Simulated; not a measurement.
Bulk crystal (InPt$_{3}$) after relaxation:

```
CELL_PARAMETERS angstrom
4.04902 0.00000 0.00000
0.00000 4.04902 0.00000
0.00000 0.00000 4.04902
ATOMIC_POSITIONS crystal
In 0.00000 0.00000 0.00000
Pt 0.50000 0.50000 0.00000
Pt 0.00000 0.50000 0.50000
Pt 0.50000 0.00000 0.50000
```

Miller indices refer to the conventional cell of Pm-3m (No. 221), a = 4.049 Å, b = 4.049 Å, c = 4.049 Å, α = 90.00°, β = 90.00°, γ = 90.00°.

Consider the (100) slab of 6 planes, 10.1 Å thick with 15 Å of vacuum as cut; outer planes InPt (top) and Pt (bottom), all atoms relaxed.

Theory: DFT PBE, scalar-relativistic, plane waves, PAW. Settings: cutoff 420 eV, Γ-centred mesh 9×9×1 on the computed 12-atom cell, Gaussian smearing of 0.10 eV; no spin polarisation. A dipole correction removes the field between periodic images along c.

Q: Estimate the surface energy (mean of both faces).

A: 1.50 J/m².

Q: Estimate the work function.

A: 4.44 eV (top), 5.43 eV (bottom).

Q: Estimate the dipole of the slab along +c, per cell.

A: 0.0897 e·Å.

Q: The top two planes lie 2.025 Å apart in the bulk. How does relaxation change this?

A: The spacing becomes 2.028 Å (+0.2 %), and the top plane rumples by 0.247 Å.

Slabs this thin can still miss converged surface energies by a few hundredths of a J/m² and work functions by about a tenth of an eV. Other terminations of this plane can be more stable.

Spin-orbit coupling is left out, which matters for the bands of heavy elements.

γ = (E_slab − N·E_bulk)/2A = 3.061 eV / (2 × 16.39 Å²) = 93.4 meV/Å² = 1.50 J/m², with N = 12 atoms. The top plane, flat in the bulk, buckles with In 0.25 Å above Pt. The faces differ by 0.99 eV because the slab carries a dipole: a dipole layer of p per area A shifts the vacuum level by e·p/(ε0·A) = 180.95 V·Å × 0.0897 e·Å / 16.39 Å² = 0.99 eV.

Wall times, where recorded: PBE cell relaxation (4 atoms), 4.6 s; PBE single point (2 runs, 4 to 12 atoms), 0.71 to 14 s each; PBE relaxation (12 atoms), 61 s. They ran on 4 threads of Intel Xeon 6975P-C (Granite Rapids). Launch command: `dft run input.yaml --threads 4 --pin off --max-ram 10240MiB --backend cpu --events-out ev --progress --plain --runs-dir out`. Each time covers all that its run computed. The hosts were shared, and the program was a development build.
